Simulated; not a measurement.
## Electric field gradients in WO$_{3}$

Theory: DFT PBE, scalar-relativistic, plane waves, PAW. Plane waves to 420 eV; Γ-centred k mesh 8×8×8; fixed occupations. No spin polarisation.

The cell, relaxed at this level:
```yaml
crystal:
  lattice:
    - [3.82613, 0.00000, 0.00000]
    - [0.00000, 3.82613, 0.00000]
    - [0.00000, 0.00000, 3.82613]
  atoms:
    - { symbol: W, position: [0.00000, 0.00000, 0.00000] }
    - { symbol: O, position: [0.00000, 0.00000, 0.50000] }
    - { symbol: O, position: [0.00000, 0.50000, 0.00000] }
    - { symbol: O, position: [0.50000, 0.00000, 0.00000] }
```

Spin–orbit coupling is left out, which matters for gradients at heavy nuclei.

Question: Give V_zz (10²¹ V/m²) and the asymmetry η at each distinct site.

Answer:
```tsv
atom	V_zz	η
W (atom 1)	0.000	zero by symmetry
O (atom 2)	3.36	0.00
```

This form isn't the usual stable structure of the compound.

Cost: 1 run of about 0.053 core-minutes, on Intel Xeon Platinum 8259CL (Skylake/Cascade Lake) (shared hosts).